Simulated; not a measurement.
Relaxed sheet of HfS$_{3}$, cell area A = 18.155 Å²:

```xyz
8
Lattice="3.5813 0.0000 0.0000 0.0000 5.0696 0.0000 0.0000 0.0000 37.7979" Properties=species:S:1:pos:R:3 pbc="T T F"
S     0.8953    3.1957   15.9612
S     0.8953    1.0968   15.9613
Hf    2.6859    2.1463   17.5174
S     2.6859    4.6811   18.4184
S     0.8953    2.1463   19.3796
Hf    0.8953    4.6811   20.2805
S     2.6859    0.6610   21.8366
S     2.6859    3.6318   21.8367
```

Computed with DFT PBE+D3(BJ), scalar-relativistic, plane waves, PAW. Plane waves to 420 eV, a k mesh through Γ of 8×6×1 on the computed 8-atom cell and Gaussian smearing (0.02 eV); no spin polarisation. The sheet is isolated along c (Coulomb cut-off).

Under biaxial strain, atoms relaxed, stress positive in compression; ΔE is the free energy at this smearing, of which the stress is the derivative:

```
strain (%)  σxx (N/m)  σyy (N/m)  ΔE (meV/cell) thickness (Å)
        -2      3.262      2.721          64.66          5.961
        +2     -2.860     -2.085          58.58          5.792
```

Q: Which in-plane elastic constants follow from the stresses?

A: With εxx = εyy = ε the tension along x is (C11 + C12)ε. The central difference gives C11 + C12 = (3.262 − (-2.860))/0.04 = 153.0 N/m and C22 + C12 = 120.2 N/m. The layer modulus for a change of area, (C11 + C22 + 2C12)/4, is 68.3 N/m.

Q: Do the energies agree?

A: The second difference [ΔE(−ε) + ΔE(+ε)]/(A·ε²) = (64.66 + 58.58) meV/(18.155 Å² × 0.0004) × 16.02 N/m per eV/Å² = 271.9 N/m should equal C11 + C22 + 2C12 = 273.2 N/m; they differ by 0.5 %, so the two routes agree. The stress in compression and in tension differ in size because of the third-order constants.

Q: The unstrained thickness between the outer atoms is 5.876 Å. How does it respond?

A: d ln t/dε = (5.792 − 5.961)/(5.876 × 0.04) = -0.72: the sheet thins as it is stretched, as its bonds turn towards the plane.

Q: The gap on the k mesh is 0.791 eV at −2 %, 1.065 eV unstrained and 1.234 eV at +2 %. What is its slope?

A: On the stretched side 85 meV a percent, on the compressed side 137 meV a percent. The slopes differ in sign or size, which suggests that different band extrema set the gap on the two sides.

The sheet is stiffer along x than along y, and since C12 enters both sums equally, C11 must exceed C22. This follows the bonding: x is the axis of the trigonal-prismatic chains, where stretching directly loads the short Hf–S bonds. Along y the chains are joined by longer Hf–S contacts, and the gaps between S–S pairs can open while the pairs themselves stay nearly rigid.

Formally the compound is Hf⁴⁺ with one sulfide and one disulfide ion, which leaves the Hf d shell empty and accounts for the gap. Its widening under tension probably reflects weaker overlap between neighbouring S p orbitals, which narrows the valence band. The slope keeps its sign through zero strain, so ordinary curvature of a single pair of band edges would explain the change in size as well as a switch of extrema. The unstrained gap lies well below the optical gap known for HfS₃, as expected of a semilocal functional. Biaxial strain alone cannot yield the separate constants or Poisson ratios.

Wall-clock times with 8 atoms in the input, where recorded: PBE+D3(BJ) relaxation (5 runs), 67 s to 1.9 min each; PBE+D3(BJ) cell relaxation (2 runs), 2.4 to 3 min each. They ran on 2 threads of Intel Xeon Platinum 8375C (Ice Lake) or Intel Xeon Platinum 8488C (Sapphire Rapids), where recorded. Launch command of the longest: `dft run input.yaml --threads 2 --pin off --max-ram 5120MiB --backend cpu --events-out ev --progress --plain --runs-dir out`. This isn't a like-for-like benchmark. Some hosts were shared, so the times are rough. The program was a development build.
